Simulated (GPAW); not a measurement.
Runs of GPAW 26.7.0 on Zn. Symmetry: Fm-3m, No. 225, cubic system. Conventional cell: a = 3.930 Å, b = 3.930 Å, c = 3.930 Å, α = 90.00°, β = 90.00°, γ = 90.00°. Zn (site symmetry m-3m) has 12 Zn at 2.78 Å as nearest neighbours. This isn't the form of Zn at room conditions, which is hcp.

```tsv
task	level	potentials or basis	cell	k mesh	cutoff (eV)	optimizer	fmax	max steps	convergence	response ecut	mesh quality	gap on the mesh (eV)	pressure (GPa)	relaxed volume (Å³/atom)
relaxation of cell and atoms	PBEsol+D3(BJ)+ATM	PAW data sets generated in the run's folder for this functional, pw	relaxed	12 × 12 × 12	600	BFGS	0.02 eV/Å	60	density=1e-05 forces=0.0001	-	not flagged	none	0.0	13.54
relaxation of cell and atoms	PBEsol+D3	PAW data sets generated in the run's folder for this functional, pw	relaxed	12 × 12 × 12	600	BFGS	0.02 eV/Å	60	density=1e-05 forces=0.0001	-	not flagged	none	0.0	(b)
relaxation of cell and atoms	PBEsol+D3(BJ)	PAW data sets generated in the run's folder for this functional, pw	relaxed	12 × 12 × 12	600	BFGS	0.02 eV/Å	60	density=1e-05 forces=0.0001	-	not flagged	none	0.0	13.39
G0W0 quasiparticle levels	LDA	the program's PAW data sets (release 1.2.1) made for this functional, pw	as given	6 × 6 × 6	500	-	-	-	-	150 eV	coarse	none	-	-
band structure	r2SCAN	GPAW PAW data sets (gpaw-data 1.2.1), pw	as given	12 × 12 × 12	600	-	-	-	-	-	not flagged	-	(a)	-
band structure	BLYP	PAW data sets generated in the run's folder for this functional, pw	as given	12 × 12 × 12	600	-	-	-	-	-	not flagged	-	5.6	-
band structure	RPBE	the program's PAW data sets (release 1.2.1) made for this functional, pw	as given	12 × 12 × 12	600	-	-	-	-	-	not flagged	-	2.8	-
band structure	LDA	the program's PAW data sets (release 1.2.1) made for this functional, pw	as given	12 × 12 × 12	600	-	-	-	-	-	not flagged	-	-8.9	-
```

Alike in all rows: no spin polarisation; smearing fermi-dirac 0.05 eV.

Q: Estimate the missing entries.

A: (a) -4.3; (b) 13.46.

Caveats: some runs use coarse meshes; the real-space grid changes only in steps as the cell moves (some runs); pairwise dispersion overbinds metals, which lowers pressure and volume (some runs); G0W0 is unreliable with partly filled bands (some runs); the long-wavelength limit can be off by several per cent where d states take part (some runs); the PAW data sets were made with another functional, which shifts forces and pressure a little (some runs).

A gap of «none» marks a metal or a gap under the smearing width.

Runs at the PBE level aren't shown here.

Timing: 8 timed runs behind this took 13 s to 2.2 min of wall time each (median 40 s), on one thread of Arm Neoverse V1 or Arm Neoverse V2. Among them: LDA band structure, 13 s; RPBE band structure, 13 s; BLYP band structure, 14 s; r2SCAN band structure, 36 s; PBEsol+D3 cell relaxation, 43 s; PBEsol+D3(BJ) cell relaxation, 43 s. The times give a sense of scale, and aren't a controlled comparison. The hosts were shared with other jobs.
